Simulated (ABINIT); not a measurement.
Runs of ABINIT 10.8.3 (patched build) on NbB2. Symmetry: P6/mmm, No. 191, hexagonal system. Conventional cell: a = 3.086 Å, b = 3.086 Å, c = 3.306 Å, α = 90.00°, β = 90.00°, γ = 120.00°. Nb (site symmetry 6/mmm) is surrounded by 12 B at 2.43 Å. B (site symmetry -6m2) is surrounded by 3 B at 1.78 Å. 

```csv
task,level,potentials or basis,cell,k mesh,cutoff (eV),cell freedom (optcell),optimiser (ionmov),cutoff smearing ecutsm (Ha),force stop (Ha/bohr),bands in the sums,gap on the mesh (eV),pressure (GPa)
relaxation of cell and atoms,PBEsol,PseudoDojo NC SR PBEsol v0.4.1 standard,relaxed,8 × 8 × 6,1116,2,2,0.5,2e-05,-,none,0.0
optical spectrum,PBEsol,PseudoDojo NC SR PBEsol v0.4.1 standard,cell relaxed at zero pressure by an earlier run,"12 × 12 × 8, shifted",1116,-,-,0.5,-,16,-,-0.2
phonons at a zone-boundary q,LDA,JTH PAW LDA v2.0,cell relaxed at zero pressure by an earlier run,"8 × 8 × 6, shifted",435,-,-,0.5,-,-,-,(a)
single point,PBEsol,PseudoDojo NC SR PBEsol v0.4.1 standard,cell relaxed,8 × 8 × 6,1116,-,-,-,-,-,none,0.0
```

Alike in all rows: no spin polarisation; smearing fermi-dirac 0.05 eV.

Q: Estimate the missing entries.

A: (a) -0.5.

Caveats: the intraband (Drude) term is left out (some runs); spectra need much finer meshes, so this one isn't converged (some runs); independent-particle spectra lack excitons (some runs); the mesh is coarse for a metal's response (some runs); the atomic spheres overlap (some runs).

A k mesh can miss the band edges, and the runs leave out spin-orbit coupling on Nb.

A gap of «none» marks a metal or a gap under the smearing width.

Timing: 4 timed runs behind this took 12 s to 19 min of wall time each, on 1 to 4 threads or MPI ranks of Arm Neoverse V1 or Arm Neoverse V2. Among them: PBEsol single point, 12 s on 4 MPI ranks; PBEsol cell relaxation, 3.8 min on one thread. Launch command of the longest: `abinit run.abi > log 2>&1`. Each time covers all that its run computed. The hosts were shared with other jobs, which can slow a run.
